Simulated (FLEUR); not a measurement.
## DyN under changes of volume

One of the cells (14.751 Å³/atom); the others are scaled copies at fixed shape and fractional positions:

```
Dy N
1.0
     0.00000    2.45250    2.45250
     2.45250    0.00000    2.45250
     2.45250    2.45250    0.00000
Dy N
1 1
Direct
  0.00000 0.00000 0.00000
  0.50000 0.50000 0.50000
```

| Item | Value |
| --- | --- |
| Program | FLEUR MaX-R8.1 (later development tree) |
| Functional | r2SCAN |
| Potentials or basis | all-electron |
| Basis | FLAPW |
| Kmax | 4.39 1/bohr |
| k mesh | 9 × 9 × 9 |
| Occupations | fermi-dirac, width 0.05 eV |
| Spin | collinear spin, ferromagnetic start |
| Starting moments | [5.0, 0.0] μB |

```tsv
volume (Å³/atom)	energy over the lowest point (meV/atom)	moment (μB per cell)
13.866	0.00	5.02
14.161	?	?
14.751	27.24	5.03
15.341	52.28	5.02
15.636	71.18	5.02
```

What does the run at 14.161 Å³/atom give?

Energy over the lowest point 22.56 meV/atom; moment 5.04 μB per cell.

The energies don't lie on one smooth curve, so no fit is given. The run at 13.866 Å³/atom lies farthest off, from a change of basis, grid or state.

Energies are extrapolated to zero smearing.

Caveats: the magnetic or orbital state may not be the lowest; the meta-GGA is that of a development version, with a GGA for the radial functions and cores and without core tails; without U or exact exchange the f levels are misplaced, which can close gaps and shift moments and volumes.

Time and hardware: 5 timed runs behind this (r2SCAN equation of state; inputs of 2 atoms) needed 2.9 to 3.8 min of wall time each (median 3.5 min), on one thread of Arm Neoverse V1. Launch command: `inpgen -f crystal.txt -profile fastHighL; fleur_MPI`. The hosts were shared with other jobs.
